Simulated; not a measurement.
The following input was run with an electronic-structure code.

```yaml
crystal:
  lattice:
    - [2.70515, 1.5618190807, 4.7925]
    - [-2.70515, 1.5618190807, 4.7925]
    - [0.0, -3.1236381614, 4.7925]
  atoms:
    - { symbol: In, position: [0.0, 0.0, 0.0] }
    - { symbol: In, position: [0.5, 0.5, 0.5] }
    - { symbol: F, position: [0.8584, 0.6416, 0.25] }
    - { symbol: F, position: [0.25, 0.8584, 0.6416] }
    - { symbol: F, position: [0.6416, 0.25, 0.8584] }
    - { symbol: F, position: [0.1416, 0.3584, 0.75] }
    - { symbol: F, position: [0.75, 0.1416, 0.3584] }
    - { symbol: F, position: [0.3584, 0.75, 0.1416] }
basis:
  ecutwfc: 420
kpoints:
  mp_grid: { grid: [6, 6, 6] }
hamiltonian:
  xc: pbe
scf:
  occupations: { method: gaussian, width: 0.1 }
output:
  forces: true
  stress: true
  eigenvalues: true
```

Run as
```bash
dft run input.yaml --threads 2 --pin off --max-ram 5120MiB --backend cpu --events-out ev --progress --plain --runs-dir out
```

Computed with DFT PBE, scalar-relativistic, plane waves, PAW.

Part of what the program printed, abridged (iterations and final results):

```
SCF iter   1: F=—  HF=-16048.986788 eV  |F-HF|=—  |Δ(HF+E_count)|=         —  Δρ=9.16e-4  dr2=4.94e-4  ethr=1.77e-3  ⟨swp⟩=5.4  Hψ=5146  notcnv=0  defer=35
SCF iter   2: F=—  HF=-16048.989219 eV  |F-HF|=—  |Δ(HF+E_count)|=   2.43e-3  Δρ=4.65e-4  dr2=8.42e-5  ethr=7.27e-7  ⟨swp⟩=2.6  Hψ=2736  notcnv=0  defer=45
SCF iter   3: F=—  HF=-16048.989489 eV  |F-HF|=—  |Δ(HF+E_count)|=   2.70e-4  Δρ=2.10e-4  dr2=2.50e-5  ethr=1.24e-7  ⟨swp⟩=2.3  Hψ=1955  notcnv=0  defer=16
automatic band count: iteration 3 solves 41 bands in place of 42: the levels show a gap, and the empty bands left out lie too high to hold charge; the band table lists the bands solved (type scf.n_extra_bands for more)
SCF iter   4: F=—  HF=-16048.989595 eV  |F-HF|=—  |Δ(HF+E_count)|=   1.06e-4  Δρ=3.80e-5  dr2=1.23e-6  ethr=3.68e-8  ⟨swp⟩=2.6  Hψ=2385  notcnv=0  defer=16
SCF iter   5: F=—  HF=-16048.989597 eV  |F-HF|=—  |Δ(HF+E_count)|=   1.61e-6  Δρ=2.02e-5  dr2=2.75e-7  ethr=1.81e-9  ⟨swp⟩=2.1  Hψ=1937  notcnv=0  defer=16
SCF iter   6: F=-16048.989598 eV  HF=-16048.989598 eV  |F-HF|=5.99e-9  |Δ(HF+E_count)|=   5.74e-7  Δρ=2.55e-6  dr2=6.24e-9  ethr=1.47e-10  ⟨swp⟩=8.5  Hψ=5394  notcnv=0
SCF 1 converged in 6 iterations: F = -16048.989598 eV  dr2 = 6.24e-9
SCF converged after 6 iterations
Free energy (F): -16048.989598 eV
Harris-Foulkes:  -16048.989598 eV  (|F-HF|=5.99e-9)
Internal energy: -16048.989598 eV  (E = F + TS)
E sigma→0 (E₀):  -16048.989598 eV
Fermi energy:    3.299734 eV
--- Per-component energies (eV) ---
  E_band       = -422.278325
  E_kinetic    = 1732.922972
  E_local      = -6777.094438  (includes V_loc(G=0)·N_el)
  E_nonlocal   = 1188.591201
  E_hartree    = 2634.590060
  E_xc         = -902.720879
  E_vxc        = -804.565458  (∫ρ·V_xc dr)
  E_paw        = -9532.250418  (= ΣΔE_a)
  E_vpaw       = -1031.329581  (= ΣTr[D̂ρ^β])
  E_aug_tail   = 0.012589  (compensation charges beyond the density's cutoff)
  E_ewald      = -4393.040685
  E_smearing   =  0.000000  (= −TS)
--- Forces (eV/Å), atoms counted from 1 ---
  atom   1  In     0.00000000     0.00000000     0.00000000
  atom   2  In     0.00000000     0.00000000     0.00000000
  atom   3  F      0.37550116     0.00000000     0.00000000
  atom   4  F     -0.18775058     0.32519354     0.00000000
  atom   5  F     -0.18775058    -0.32519354     0.00000000
  atom   6  F     -0.37550116     0.00000000     0.00000000
  atom   7  F      0.18775058    -0.32519354     0.00000000
  atom   8  F      0.18775058     0.32519354     0.00000000
--- Stress (GPa, compression-positive) ---
        7.835282       0.000000       0.000000
        0.000000       7.835282       0.000000
        0.000000       0.000000       7.726069
  P = ⅓ Tr σ = 7.7989 GPa (77.989 kbar)
--- Band table (eV; the first three rows and the last of 32) ---
  k-point 0: bands = ["-19.3818", "-18.9591", "-18.9591", "-18.8120", "-18.7726", "-18.7726", "-9.9301", "-9.9301", "-9.3501", "-9.3501", "-9.3318", "-9.1805", "-9.1805", "-9.1799", "-8.5520", "-8.5520", "-4.3674", "-2.1269", "-2.1269", "-1.9417", "-0.3073", "-0.1304", "-0.1304", "0.0974", "0.2576", "0.4065", "0.4065", "0.5704", "0.6526", "0.6526", "0.9476", "0.9476", "1.0111", "1.0111", "5.5553", "11.5070", "12.1732", "12.8502", "12.8502", "12.8762", "14.3150"]
  k-point 1: bands = ["-19.3428", "-18.9499", "-18.9495", "-18.8283", "-18.8076", "-18.7870", "-9.8527", "-9.8526", "-9.3387", "-9.3379", "-9.3206", "-9.1915", "-9.1909", "-9.1890", "-8.6676", "-8.6654", "-4.2454", "-2.3037", "-1.9261", "-1.8040", "-0.2657", "-0.2126", "-0.0688", "0.1192", "0.1962", "0.3061", "0.4342", "0.5719", "0.6072", "0.6453", "0.8878", "0.8957", "0.9276", "0.9422", "5.9502", "10.7953", "12.3624", "12.4562", "13.1177", "13.4289", "14.1958"]
  k-point 2: bands = ["-19.2354", "-18.9461", "-18.9231", "-18.9067", "-18.8452", "-18.8244", "-9.6338", "-9.6333", "-9.3074", "-9.3053", "-9.2907", "-9.2220", "-9.2198", "-9.2148", "-8.9584", "-8.9538", "-3.8949", "-2.7841", "-1.4108", "-1.3997", "-0.3790", "-0.2076", "-0.1852", "0.0616", "0.0686", "0.1823", "0.4934", "0.5181", "0.6199", "0.6256", "0.6957", "0.7385", "0.8579", "0.8966", "6.9361", "9.5474", "12.2127", "12.8667", "13.0794", "13.7338", "14.4275"]
  k-point 31: bands = ["-19.1068", "-19.1068", "-18.8687", "-18.8687", "-18.8687", "-18.8687", "-9.3171", "-9.3171", "-9.3171", "-9.3171", "-9.2604", "-9.2604", "-9.2604", "-9.2604", "-9.2543", "-9.2543", "-3.2626", "-3.2626", "-0.8005", "-0.8005", "-0.8005", "-0.8005", "-0.1162", "-0.1162", "0.2950", "0.2950", "0.3640", "0.3640", "0.3640", "0.3640", "0.7942", "0.7942", "0.7942", "0.7942", "8.1194", "8.1194", "12.9352", "12.9352", "13.9796", "13.9796", "13.9796"]
```

Self-consistency was reached.

Time: 5.1 s on 2 threads of Arm Neoverse V1 (shared host), peak memory 0.45 GiB.

The k mesh is coarse.